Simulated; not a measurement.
**HgTe: how settings move the results**

One table from this session's results is given with a row withheld; the runs are named, their logs left out.

Program: an electronic-structure code. Level of theory: DFT r2SCAN, scalar-relativistic, plane waves, PAW. These are calculated values, not measurements.

**The structure to begin with**

It takes space group P3_121 (No. 152, trigonal). The conventional cell has a = 4.655 Å, b = 4.655 Å, c = 10.423 Å, α = 90.00°, β = 90.00°, γ = 120.00°. Hg (site symmetry 2) has 2 Te at 2.72 Å in its first shell of neighbours. Te (site symmetry 2) has 2 Hg at 2.72 Å in its first shell of neighbours.

Structure file:

```xyz
6
Lattice="4.6554 0.0000 0.0000 -2.3277 4.0317 0.0000 0.0000 0.0000 10.4232" Properties=species:S:1:pos:R:3 pbc="T T T"
Hg    0.7359    1.2746    0.0000
Hg   -1.5918    2.7571    6.9488
Hg    3.1837    0.0000    3.4744
Te    1.1303    1.9577    5.2116
Te   -1.1974    2.0740    1.7372
Te    2.3949    0.0000    8.6860
```

The structure comes from the Materials Project (structure only); it is used as listed.

The first run:

Input file input.yaml:

```yaml
crystal:
  lattice:
    - [4.6554375016, 0.0, 0.0]
    - [-2.3277187508, 4.0317271421, 0.0]
    - [0.0, 0.0, 10.42318864]
  atoms:
    - { symbol: Hg, position: [0.31614153, 0.31614153, 0.0] }
    - { symbol: Hg, position: [0.0, 0.68385847, 0.66666667] }
    - { symbol: Hg, position: [0.68385847, 0.0, 0.33333333] }
    - { symbol: Te, position: [0.48557095, 0.48557095, 0.5] }
    - { symbol: Te, position: [0.0, 0.51442905, 0.16666667] }
    - { symbol: Te, position: [0.51442905, 0.0, 0.83333333] }
basis:
  ecutwfc: 500
kpoints:
  mp_grid: { grid: [6, 6, 2] }
hamiltonian:
  xc: r2scan
scf:
  occupations: { method: gaussian, width: 0.1 }
output:
  forces: true
  stress: true
  eigenvalues: true
```

Run with:

```
> dft run input.yaml --threads 1 --pin off --max-ram 2560MiB --backend cpu --events-out ev --progress --plain --runs-dir out
```

Among the steps run: Probe: one point at the start; The base run, for reference; Plane-wave cutoff: 150 eV; Plane-wave cutoff: 200 eV; Plane-wave cutoff: 250 eV; Plane-wave cutoff: 300 eV; Plane-wave cutoff set to 350 eV; Plane-wave cutoff: 380 eV; Plane-wave cutoff: 460 eV; Plane-wave cutoff set to 520 eV; Plane-wave cutoff: 600 eV; Plane-wave cutoff: 700 eV; Plane-wave cutoff set to 850 eV.

One of the session's tables, all rows but one given; the rest of the session is left out.

It belongs to the step «What the plane-wave cutoff changes». 

| cutoff (eV) | ΔE (meV/atom) | pressure (GPa) | largest change of a force component (eV/Å) | gap on the mesh (eV) |
| --- | --- | --- | --- | --- |
| 150 | 56783 | 1.69 | 1.179 | 0.830 |
| 200 | 9295 | -1.18 | 0.170 | 0.726 |
| 250 | 1212 | 0.00 | 0.061 | 0.843 |
| 300 | 105 | -0.05 | 0.029 | 0.864 |
| 350 | 10.1 | -0.14 | 0.003 | 0.869 |
| 380 | 6.90 | -0.14 | 0.002 | 0.870 |
| 460 | 3.33 | -0.15 | 0.001 | 0.870 |
| 500 | 2.09 | -0.15 | 0.001 | 0.870 |
| 520 | 1.74 | -0.15 | 0.000 | 0.870 |
| 600 | 1.13 | -0.15 | 0.000 | 0.870 |
| 700 | ? | ? | ? | ? |
| 850 | 0.00 | -0.16 | 0.000 | 0.870 |

Estimate the missing values for cutoff (eV) = 700.

Worked estimate for «ΔE (meV/atom)». A straight line through the neighbours (600, 1.13) and (850, 0.00) gives 1.13 + (0.00 − 1.13) × (700 − 600) / (850 − 600) = 0.68; a parabola fitted to 3 rows on both sides gives 0.54.

As computed: ΔE (meV/atom): 0.78; pressure (GPa): -0.15; largest change of a force component (eV/Å): 0.000; gap on the mesh (eV): 0.870. In «ΔE (meV/atom)» the line misses by -0.10 and the parabola by -0.24.

Caveats from the session: Warnings in the runs' records: cutoff below recommended.

Run times: 13 of the runs behind this (r2SCAN single point; inputs of 6 atoms) took 6.5 to 95 s of wall time each (median 27 s), on one thread of virtual AMD Turin (Zen 5). The hosts were shared, and the program was a development build.
